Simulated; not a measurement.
**LaP: relaxation of cell and atoms with PBEsol+D3(BJ)**

The system is LaP.

```xyz
2
Lattice="0.0000 3.0125 3.0125 3.0125 0.0000 3.0125 3.0125 3.0125 0.0000" Properties=species:S:1:pos:R:3 pbc="T T T"
La    0.0000    0.0000    0.0000
P     3.0125    3.0125    3.0125
```

```json
{"Program": "unnamed code", "Task": "relaxation of cell and atoms", "Functional": "PBEsol", "Dispersion": "D3(BJ)", "Potentials or basis": "all-electron LAPW, scalar-relativistic", "Basis error allowed": "0.001 eV/atom", "k mesh": "8 × 8 × 8", "Occupations": "fermi-dirac, width 0.05 eV", "Spin": "no spin polarisation"}
```

```json
{"Relaxed volume": "25.78 Å³/atom", "Relaxed cell": "a = 4.178 Å, b = 4.178 Å, c = 4.178 Å, α = 60.00°, β = 60.00°, γ = 60.00°", "Space group after relaxing (to 0.05 Å)": "Fm-3m (No. 225)", "Energy gained by relaxing": "21.5 meV/atom", "Ionic steps": "4", "Pressure after relaxing": "0.0 GPa"}
```

The path:
```tsv
step	energy change (eV)	largest force (eV/Å)	volume (Å³)
1	0.0000	0.0000	54.68
2	-0.0425	0.0000	51.89
3	-0.0430	0.0000	51.57
4	-0.0430	0.0000	51.57
```

Final structure:
```xyz
2
Lattice="0.0000 2.9543 2.9543 2.9543 0.0000 2.9543 2.9543 2.9543 0.0000" Properties=species:S:1:pos:R:3 pbc="T T T"
La    0.0000    0.0000    0.0000
P     2.9543    2.9543    2.9543
```

Run time: 11 s on 2 threads of Arm Neoverse V1, with other jobs on the host, peak memory 0.28 GiB.

The run has no spin-orbit coupling, so splittings on La are missing.
